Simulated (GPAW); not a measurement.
# SiC (Moissanite 3C) (F-43m) in GPAW: settings compared, part 2 of 2

GPAW 26.7.0. Earlier steps stand in the parts before.

## (3) G0W0 quasiparticle levels, PBEsol

run.py

```python
import json
import numpy as np
from ase.dft.bandgap import bandgap
from ase.io import read, write
from gpaw import GPAW, PW, setup_paths
from gpaw.response.g0w0 import G0W0

setup_paths.insert(0, '.')

atoms = read('POSCAR')

calc = GPAW(mode=PW(550),
            xc='PBEsol',
            kpts={'size': (6, 6, 6), 'gamma': True},
            occupations={'name': 'fermi-dirac', 'width': 0.001},
            nbands=11,
            convergence={'density': 1e-06},
            maxiter=150,
            txt='gpaw.txt')
atoms.calc = calc
energy = atoms.get_potential_energy()
calc.write('gs.gpw')
write('result.traj', atoms)
print(f'Energy: {energy:.6f} eV')
print('Fermi level:', round(calc.get_fermi_level(), 4), 'eV')
print(f'Gap: {bandgap(calc)[0]:.4f} eV, direct: {bandgap(calc, direct=True)[0]:.4f} eV')

calc.diagonalize_full_hamiltonian(nbands=189)
calc.write('full.gpw', mode='all')

ibz = calc.get_ibz_k_points()
gap, vbm, cbm = bandgap(calc, output=None)
gap, direct, _ = bandgap(calc, direct=True, output=None)
gamma = int(np.abs(ibz).sum(1).argmin())
kpts = sorted({gamma, vbm[1], cbm[1], direct[1]})
gw = G0W0(calc='full.gpw',
          filename='gw',
          ecut=250,
          ecut_extrapolation=True,
          relbands=(-1, 1),
          kpts=kpts,
          integrate_gamma='WS',
          ppa=True)
gw.calculate()
results = {mode: {key: np.asarray(r[key]).tolist() for key in ['f', 'eps', 'vxc', 'exx', 'sigma', 'Z', 'qp', 'sigma_eskn']}
           for mode, r in gw.all_results.items()}
json.dump({'kpts': ibz[kpts].tolist(), 'results': results}, open('gw.json', 'w'))
for mode, r in results.items():
    f, qp = np.array(r['f']), np.array(r['qp'])
    print(mode, 'quasiparticle energies (eV):')
    print(qp.round(3))
    print(mode, 'gap:', round(qp[f < 0.5].min() - qp[f > 0.5].max(), 4), 'eV')
```

POSCAR

```
SiC
1.0
    0.0000000000      2.1790000000      2.1790000000
    2.1790000000      0.0000000000      2.1790000000
    2.1790000000      2.1790000000      0.0000000000
Si C
1 1
Direct
    0.0000000000      0.0000000000      0.0000000000
    0.7500000000      0.7500000000      0.7500000000
```

Potentials or basis: PAW data sets generated in the run's folder for this functional, pw.

Started as:

```
$ gpaw-setup -x -f PBEsol C Si
$ OMP_NUM_THREADS=1 python run.py
```

gpaw.txt:

```text
__  _  _
 | _ |_)|_||  |
 |__||  | ||/\| - 26.7.0

Input parameters:
  mode=PW(ecut=550.0),
  convergence={'density': 1e-06},
  kpts=MonkhorstPack(size=(6, 6, 6), gamma=True),
  maxiter=150,
  nbands=11,
  occupations=Occupations(name='fermi-dirac', width=0.001),
  xc=XC(name='PBEsol')

Diagonalizing LCAO Hamiltonian
Converting LCAO to pw mode

                 C

       Si

Atoms  # Å, Bohr magnetons
|   | symbol |        x |        y |        z |    initial magnetic moments |
|---|--------|----------|----------|----------|-----------------------------|
| 0 |     Si | 0.000000 | 0.000000 | 0.000000 | ( 0.0000,  0.0000,  0.0000) |
| 1 |      C | 3.268500 | 3.268500 | 3.268500 | ( 0.0000,  0.0000,  0.0000) |

Unit cell  # Å
| periodic |        x |        y |        z |  lengths |    angles |
|----------|----------|----------|----------|----------|-----------|
|      yes | 0.000000 | 2.179000 | 2.179000 | 3.081571 | 60.000000 |
|      yes | 2.179000 | 0.000000 | 2.179000 | 3.081571 | 60.000000 |
|      yes | 2.179000 | 2.179000 | 0.000000 | 3.081571 | 60.000000 |

Number of symmetries: 24
Symmetry operations  # r_c * U_cc + t_c -> r_c
|    | kind |            matrix            |
|----|------|------------------------------|
|  0 |  E   |  1, 0, 0,  0, 1, 0,  0, 0, 1 |
|  1 |  σ   |  1, 0, 0,  0, 0, 1,  0, 1, 0 |
|  2 |  σ   |  1, 0,-1,  0, 1,-1,  0, 0,-1 |
|  3 |  C3  |  1, 0,-1,  0, 0,-1,  0, 1,-1 |
|  4 |  C3  |  1,-1, 0,  0,-1, 1,  0,-1, 0 |
|  5 |  σ   |  1,-1, 0,  0,-1, 0,  0,-1, 1 |
|  6 |  σ   |  0, 1, 0,  1, 0, 0,  0, 0, 1 |
|  7 |  C3  |  0, 1, 0,  0, 0, 1,  1, 0, 0 |
|  8 |  C2  |  0, 1,-1,  1, 0,-1,  0, 0,-1 |
|  9 |  S4  |  0, 1,-1,  0, 0,-1,  1, 0,-1 |
| 10 |  C3  |  0, 0, 1,  1, 0, 0,  0, 1, 0 |
| 11 |  σ   |  0, 0, 1,  0, 1, 0,  1, 0, 0 |
| 12 |  S4  |  0, 0,-1,  1, 0,-1,  0, 1,-1 |
| 13 |  C3  |  0, 0,-1,  0, 1,-1,  1, 0,-1 |
| 14 |  S4  |  0,-1, 1,  1,-1, 0,  0,-1, 0 |
| 15 |  C2  |  0,-1, 1,  0,-1, 0,  1,-1, 0 |
| 16 |  C3  |  0,-1, 0,  1,-1, 0,  0,-1, 1 |
| 17 |  S4  |  0,-1, 0,  0,-1, 1,  1,-1, 0 |
| 18 |  S4  | -1, 1, 0, -1, 0, 1, -1, 0, 0 |
| 19 |  C3  | -1, 1, 0, -1, 0, 0, -1, 0, 1 |
| 20 |  C3  | -1, 0, 1, -1, 1, 0, -1, 0, 0 |
| 21 |  S4  | -1, 0, 1, -1, 0, 0, -1, 1, 0 |
| 22 |  σ   | -1, 0, 0, -1, 1, 0, -1, 0, 1 |
| 23 |  C2  | -1, 0, 0, -1, 0, 1, -1, 1, 0 |

BZ-sampling:
  Number of BZ points: 216
  Number of IBZ points: 16

  Monkhorst-Pack size: [6, 6, 6]
  Monkhorst-Pack shift: [0.08333333333333333, 0.08333333333333333, 0.08333333333333333]

K-points  # in reciprocal-cell coordinates
[... 64 lines left out ...]
    name:    Carbon
    Z:       6.0
    valence: 4
    core:    2
    charge:  0.0  # [|e|]
    compensation charges:
      type: gauss
      rc: 0.20  # [Å]
      lmax: 2
    cutoffs:
      filter: 1.14  # [Å]
      core: 1.14  # [Å]
    projectors
    | kind |    occ | energy [eV] | rcut [Å] |
    |------|--------|-------------|----------|
    |   2s |  2.000 |     -13.648 |    0.635 |
    |   2p |  2.000 |      -5.232 |    0.635 |
    |    s |        |      13.563 |    0.635 |
    |    p |        |      21.979 |    0.635 |
    |    d |        |       0.000 |    0.635 |

    Using partial waves for C as LCAO basis

Reference energy: -8894.658675  # eV

eigensolver:
  PPCG
  Converge bands: occupied
  niter=2

density mixing:
  MSR1-Mixer
  Pratt-step length: 0.05
  Maximum mixing coefficient: 0.75
  Old densities: 10
  SVD Regularization: 0.005
  Good broyden scale: 1.0
  Trust region scale: 1.0
  Backstep threshold: 4.0
  History deletion threshold: 6.0
  Fourier metric: weight=20.0, sigma=0.015

occupation numbers:
  Fermi-Dirac:
    width: 0.0010  # eV

poisson solver:
  ecut: 4400.0  # eV

xc functional:
  name: PBEsol with 2 nearest neighbor stencil

convergence criteria:
- Maximum integral of absolute [dens]ity change: 1e-06 electrons / valence electron
- Maximum [total energy] change in last 3 cyles: 0.0005 eV / valence electron
- Maximum integral of absolute [eigenst]ate change: 4e-08 eV^2 / valence electron
maximum number of iterations: 150

SCF iterations
|iter     | |      energy | eigst |  dens |
|---------|-|-------------|-------|-------|
|iter:   1| |  -17.468558 | -0.16 |       |
|iter:   2| |  -17.100347 | -2.49 | -0.57 |
|iter:   3| |  -15.841692 | -1.10 | -0.61 |
|iter:   4| |  -15.840526 | -3.00 | -1.33 |
|iter:   5| |  -15.842168c| -3.64 | -1.72 |
|iter:   6| |  -15.842228c| -5.67 | -2.68 |
|iter:   7| |  -15.842231c| -6.89 | -3.34 |
|iter:   8| |  -15.842231c| -7.65c| -4.20 |
|iter:   9| |  -15.842231c| -8.70c| -5.35 |
|iter:  10| |  -15.842231c| -9.80c| -5.92 |
|iter:  11| |  -15.842231c|-10.66c| -6.80c|

Converged in 11 steps
Energy contributions relative to reference atoms: (reference = -8894.658675)

Energy contributions:
  Kinetic:          16.558777
  Coulomb:         -14.012239
  Zero:             -0.020721
  External:          0.000000
  Xc:              -18.368049
  Entropy:          -0.000000
  Spinorbit:         0.000000
  ----------------------------
  Free energy:     -15.842231
  Extrapolated:    -15.842231

dipole moment: (-8.034431, -8.034431, -8.034431)  # |e|*Ang

Fermi level: 9.374
Eigenvalues  # (at kpt = [0.000, 0.000, 0.000])
| band index |      eig [eV] | occ [0-2] |
|------------|---------------|-----------|
|          0 |        -7.239 |     2.000 |
|          1 |         8.195 |     2.000 |
|          2 |         8.195 |     2.000 |
|          3 |         8.195 |     2.000 |
|          4 |        14.418 |     0.000 |
|          5 |        15.427 |     0.000 |
|          6 |        15.427 |     0.000 |
|          7 |        15.427 |     0.000 |
|          8 |        22.650 |     0.000 |
|          9 |        22.650 |     0.000 |
|         10 |        24.455 |     0.000 |

Gap: 1.230 eV
Transition (v -> c):
  (s=0, k=0, n=3, [0.00, 0.00, 0.00]) -> (s=0, k=12, n=4, [0.50, 0.50, 0.00])
Direct/indirect transitions are different
Direct gap: 4.447 eV
Transition at: (s=0, k=12, n=3, [0.50, 0.50, 0.00])
# Writing to gs.gpw (mode='')

Matrix size: 620x620
# Writing to full.gpw (mode='all')
```

stdout:

```text
Energy: -15.842231 eV
Fermi level: 9.3735 eV
Gap: 1.2304 eV, direct: 4.4468 eV
IBZ(<points: 16, symmetries: 24>)
Occupied bands: 4
Calculating eigenvalues:
  k-points: 2
  Bands: 3-4 (inclusive)
HSE06-eigenvalue shifts:
  min: -3.695 eV
  ave: 0.964 eV
  max: 5.796 eV
GW quasiparticle energies (eV):
[[[ 7.368 14.694]
  [ 3.985  9.66 ]]]
GW gap: 2.2916 eV
```

gw.w.txt:

```text
FrequencyGridDescriptor(from 0.000+0.000j to 0.000+27.211j eV, 2 points)
FrequencyGridDescriptor(from 0.000+0.000j to 0.000+27.211j eV, 2 points)

BZ k-points: Symmetries present (total): 24

216 k-points: 6 x 6 x 6 Monkhorst-Pack grid + [1/12,1/12,1/12]
16 k-points in the irreducible part of the Brillouin zone
       k-points in crystal coordinates                weights
[... 144 lines left out ...]
band       f     eps     vxc     exx   sigma  dsigma       Z      qp
                                                                   GW
   3   1.000   8.195 -15.690 -18.242   1.511  -0.259   0.794   7.368
   4   0.000  14.418 -15.451  -9.654  -5.449  -0.260   0.793  14.694

k-point 1 (12): (0.500, 0.500, 0.000)                GW
band       f     eps     vxc     exx   sigma  dsigma       Z      qp
                                                                   GW
   3   1.000   4.978 -14.798 -18.494   2.430  -0.273   0.786   3.985
   4   0.000   9.425 -11.551  -7.246  -4.020  -0.215   0.823   9.660
```

What came out:

```
Free energy                              : -15.8422 eV
Band gap on the k mesh, mean-field level : 1.23 eV, indirect (least direct gap 4.45 eV)
Quasiparticle gap                        : 2.29 eV
Least direct quasiparticle gap           : 5.68 eV
```

Caveat: the k mesh is coarse; the quasiparticle gap is taken among the few k points that were corrected; the long-wavelength limit can be off by a per cent or two.

## (4) Against experiment

Step 2. Against the measured gap of SiC, 2.4 eV (indirect; quoted in “Insight into the structural, elastic and electronic properties of a new orthorhombic 6O-SiC polytype”, 2020, pmc:7200658), the calculated 1.35 eV is off by -1.05 eV. The value is that of PBE on a finite k mesh, which can miss the band edges, without temperature or zero-point motion. Semilocal functionals fall short of measured gaps as a rule. Against the measured high-frequency dielectric constant of SiC, 6.49 (quoted in “Infrared properties of SiC particles”, 1999, arxiv:astro-ph/9903031), the calculated 6.64 is off by +2.2 %.

Step 3. A measured gap of SiC is 2.4 eV (indirect; quoted in “Insight into the structural, elastic and electronic properties of a new orthorhombic 6O-SiC polytype”, 2020, pmc:7200658); the calculated 2.29 eV misses it by -0.11 eV. The value is that of G0W0 on PBEsol, without temperature or zero-point motion.
